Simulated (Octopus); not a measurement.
# TaC (Fm-3m) in Octopus: reference runs

Aim: a first look at TaC with PBEsol, on the cell as given.

Everything below comes from runs of Octopus 16.4. Logs are shortened: lines on timing, memory, paths and dates and some standing lists are left out, and cuts for length are marked.

**1. Starting point**

Symmetry: Fm-3m, No. 225, cubic system. Conventional cell: a = 4.446 Å, b = 4.446 Å, c = 4.446 Å, α = 90.00°, β = 90.00°, γ = 90.00°. Ta (site symmetry m-3m) has 6 C at 2.22 Å as nearest neighbours. C (site symmetry m-3m) has 6 Ta at 2.22 Å as nearest neighbours.

**2. Single point, PBEsol**

Contents of inp:

```
CalculationMode = gs
UnitsOutput = eV_Angstrom
PeriodicDimensions = 3
ExperimentalFeatures = yes
PseudopotentialSet = pseudodojo_pbesol
%LatticeParameters
 1*angstrom | 1*angstrom | 1*angstrom
%
%LatticeVectors
 0 | 2.223 | 2.223
 2.223 | 0 | 2.223
 2.223 | 2.223 | 0
%
%ReducedCoordinates
 "Ta" | 0 | 0 | 0
 "C" | 0.5 | 0.5 | 0.5
%
%Spacing
 0.13099153*angstrom | 0.13099153*angstrom | 0.13099153*angstrom
%
DerivativesOrder = 8
%KPointsGrid
 10 | 10 | 10
%
KPointsUseSymmetries = yes
XCFunctional = gga_x_pbe_sol + gga_c_pbe_sol
SmearingFunction = fermi_dirac
Smearing = 0.05*eV
ExtraStates = 8
Eigensolver = chebyshev_filter
ConvRelDens = 3e-7
MaximumIter = 120
%Output
 density | cube
 elf | cube
 potential | cube
%
```

Potentials or basis: pseudodojo_pbesol (PseudoDojo 0.4, PBEsol).

Run with:

```console
> OMP_NUM_THREADS=1 octopus > out.log
```

out.log:

```text
Running octopus

Version                : 16.4
Optional libraries     :

************************** Calculation Mode **************************
Input: [CalculationMode = gs]
**********************************************************************

Input: [SpinComponents = unpolarized]

******************************* Space ********************************
Octopus will run in 3 dimension(s).
Octopus will treat the system as periodic in 3 dimension(s).
**********************************************************************

Input: [AllElectronType = no]
Input: [PseudopotentialSet = pseudodojo_pbesol]
Reading Coordinates from ReducedCoordinates block

****************************** Species *******************************
  Species 'Ta'
    type             : pseudopotential
    file             : 'Ta.upf'
    file format      : UPF2
    valence charge   : 13.0
    atomic number    :  73
    form on file     : kleinman-bylander
    lmax             : 3
    llocal           : -1
    projectors per l : 2
    total projectors : 8
    application form : kleinman-bylander
    orbitals         : 10
    bound orbitals   : 10

  Species 'C'
    type             : pseudopotential
    file             : 'C.upf'
    file format      : UPF2
    valence charge   : 4.0
    atomic number    :   6
    form on file     : kleinman-bylander
    lmax             : 1
    llocal           : -1
    projectors per l : 2
    total projectors : 4
[... 292 lines left out ...]
*********************** SCF CYCLE ITER #    1 ************************
 etot  = -1.91810598E+03 abs_ev   =  4.54E+01 rel_ev   =  2.39E-01
 ediff =        7.05E+01 abs_dens =  2.36E+00 rel_dens =  1.39E-01
Matrix vector products: 1175
Converged eigenvectors: 0

#  State  KPoint  Eigenvalue [eV]  Occupation    Error
      1       1      -54.610147    2.000000   ( 3.4E-06)
      1       2      -54.605035    2.000000   ( 1.0E-05)
      1       3      -54.603331    2.000000   ( 1.8E-05)
      1       4      -54.597158    2.000000   ( 1.8E-05)
      1       5      -54.592689    2.000000   ( 2.1E-05)
      1       6      -54.591628    2.000000   ( 1.3E-05)
      1      10      -54.585457    2.000000   ( 1.1E-05)
      1       7      -54.582676    2.000000   ( 1.2E-05)
[... 23 lines left out ...]
     17      20       34.961864    0.000000   ( 1.7E-01)
     16       2       35.005531    0.000000   ( 1.6E-01)
     17       2       35.416274    0.000000   ( 1.0E-01)
     17      16       35.936520    0.000000   ( 1.6E-01)
     17       4       36.300246    0.000000   ( 1.6E-01)
     17       3       36.343977    0.000000   ( 1.6E-01)
     16       1       37.617200    0.000000   ( 6.4E-02)
     17       1       39.860116    0.000000   ( 1.5E-01)

Density of states:

------------------------%---------------------------------------------
------------------------%---------------------------------------------
------------------------%---------------------------------------------
------------------------%---------------------------------------------
------------------------%---------------------------------------------
------------------------%--------------------%------------------------
------------------------%--------------------%------%-----------------
%-----------------------%--------------------%-----%%-----------------
%-----------------------%--------------%----%%----%%%%%%%%%%--%-------
%-----------------------%--------------%%--%%%%%%%%%%%%%%%%%%%%%------
                                                 ^

Fermi energy =    12.449933 eV

**********************************************************************

*********************** SCF CYCLE ITER #    2 ************************
 etot  = -1.93310157E+03 abs_ev   =  5.25E+00 rel_ev   =  2.69E-02
 ediff =        5.51E-01 abs_dens =  1.36E+00 rel_dens =  8.02E-02
Matrix vector products: 1175
Converged eigenvectors: 0
[... 127 lines left out ...]
*********************** SCF CYCLE ITER #   13 ************************
 etot  = -1.93573901E+03 abs_ev   =  4.63E-06 rel_ev   =  2.35E-08
 ediff =        1.14E-07 abs_dens =  2.05E-07 rel_dens =  1.21E-08
Matrix vector products: 1175
Converged eigenvectors: 241

#  State  KPoint  Eigenvalue [eV]  Occupation    Error
      1       1      -56.516582    2.000000   ( 1.6E-08)
      1       2      -56.512014    2.000000   ( 1.7E-08)
      1       3      -56.510492    2.000000   ( 1.7E-08)
      1       4      -56.504977    2.000000   ( 1.7E-08)
      1       5      -56.500985    2.000000   ( 1.8E-08)
      1       6      -56.500039    2.000000   ( 1.7E-08)
      1      10      -56.494524    2.000000   ( 1.8E-08)
      1       7      -56.492043    2.000000   ( 1.7E-08)
[... 23 lines left out ...]
     17       6       31.569409    0.000000   ( 7.4E-03)
     17       4       32.865255    0.000000   ( 2.8E-02)
     16       3       33.438672    0.000000   ( 2.2E-02)
     17       3       33.442957    0.000000   ( 2.4E-02)
     16       2       33.496352    0.000000   ( 1.1E-02)
     17       2       34.678083    0.000000   ( 2.1E-02)
     16       1       36.318616    0.000000   ( 6.5E-03)
     17       1       36.345095    0.000000   ( 1.6E-02)

Density of states:

-------------------------%--------------------------------------------
-------------------------%--------------------------------------------
-------------------------%--------------------------------------------
-------------------------%--------------------------------------------
-------------------------%--------------------------------------------
-------------------------%--------------------------------------------
-------------------------%---------------------%----------------------
%------------------------%---------------------%%----%%------%--------
%------------------------%----------------%---%%%---%%%-%%-%%%%%------
%------------------------%----------------%%--%%%%%%%%%%%%%%%%%%%-----
                                                   ^

Fermi energy =    12.144564 eV

**********************************************************************

Info: SCF converged in   13 iterations

** Warning:
**   Some of the states are not fully converged!

Info: Number of matrix-vector products:      15275
Info: Writing output to static/

Info: Finished writing information to 'restart/gs'.

Octopus emitted 18 warnings.
```

static/info:

```text
**

********************** Brillouin zone sampling ***********************
Dimensions of the k-point grid      = 10 10 10
Total number of k-points            = 1000
Number of symmetry-reduced k-points = 47
[... 942 lines left out ...]
      rel_energy =  1.60129954E-09 ( 0.00000000E+00)
      abs_dens =  2.05231284E-07 ( 0.00000000E+00)
      rel_dens =  1.20724285E-08 ( 3.00000000E-07)
      abs_evsum =  4.63236163E-06 ( 0.00000000E+00) [eV]
      rel_evsum =  2.35276337E-08 ( 0.00000000E+00)

Forces on the ions [eV/A]
 Ion                        x              y              z
   1        Ta   0.00000000E+00   0.00000000E+00   0.00000000E+00
   2         C   0.00000000E+00   0.00000000E+00   0.00000000E+00
 ----------------------------------------------------------
 Max abs force   0.00000000E+00   0.00000000E+00   0.00000000E+00
   Total force   0.00000000E+00   0.00000000E+00   0.00000000E+00
```

It took 4.5 min on 1 thread of Arm Neoverse V1, shared host; peak memory 0.78 GiB.

Results:

```
Free energy            : -1935.7414 eV
Band gap on the k mesh : none (metal or under the smearing width)
```

Levels at points of the mesh, in eV from the Fermi level:
```csv
k point,band 6,band 7,band 8,band 9,band 10,band 11,band 12,band 13
"(0.00, 0.00, 0.00)",-1.30,-1.30,-1.30,-0.42,-0.42,-0.42,0.72,0.72
"(0.50, 0.00, 0.00)",-8.73,-5.45,-5.45,2.81,2.81,3.80,5.40,10.12
"(0.50, 0.50, 0.00)",-4.55,-4.54,-1.69,-1.69,2.71,4.21,4.21,6.99
```
